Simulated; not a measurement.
Mg2Si: stiffness from a series of strains

```xyz
3
Lattice="0.0000 3.1950 3.1950 3.1950 0.0000 3.1950 3.1950 3.1950 0.0000" Properties=species:S:1:pos:R:3 pbc="T T T"
Mg    1.5975    1.5975    1.5975
Mg    4.7925    4.7925    4.7925
Si    0.0000    0.0000    0.0000
```

Atom numbers follow the list: Mg1, Mg2, Si3.

Conventional cell: a = 6.390 Å, b = 6.390 Å, c = 6.390 Å, α = 90.00°, β = 90.00°, γ = 90.00°. Mg (atom 1) is surrounded by 4 Si at 2.77 Å. Around Si (atom 3) lie 8 Mg at 2.77 Å.

The geometry is COD entry 9009039, unchecked; take it as a test cell. It differs from other determinations.

Method: DFT, LDA, all-electron LAPW, scalar-relativistic.

Numerical set-up: a Γ-centred 11×11×11 k mesh, Fermi–Dirac smearing of 0.05 eV, basis error target 1 meV/atom, no spin polarisation.

The strain is applied along the Cartesian axes of the cell as listed (γ is the engineering shear, twice εxy = εyz = εzx). Fractional coordinates are held (clamped ions).

σ is the change of stress from the unstrained cell, whose pressure is -3.20 GPa (positive in compression); in σ tension is positive, so slopes are stress–strain coefficients at that pressure.

Only quantities that a quadratic follows smoothly over the whole series are listed; rougher ones are left out.

```csv
γ,σxy (GPa)
-0.0200,-0.87
0.0000,0.00
0.0100,0.41
0.0200,0.80
```

Question: Fit the series and read off the stiffness at zero strain.

Answer: Least-squares fits y = p0 + p1 x + p2 x² to the rows give σxy (GPa): p1 = 41.8, p2 = -89. So C44 (clamped ions) = 42 GPa.

Question: One run, at γ = -0.0100, is withheld. Predict its row.

Answer: The fits give -0.43; the run gave -0.43.

Timing: 5 timed runs behind this (inputs of 3 atoms) took 11 to 37 s of wall time each (median 11 s), on one thread of Intel Xeon 6975P-C (Granite Rapids) or Intel Xeon at 2.5 GHz (Skylake/Cascade Lake). Launch command: `dft run input.yaml --threads 1 --pin off --max-ram 4096MiB --backend cpu --events-out ev --progress --plain --runs-dir out`. The hosts were shared with other jobs. The program was a development build.
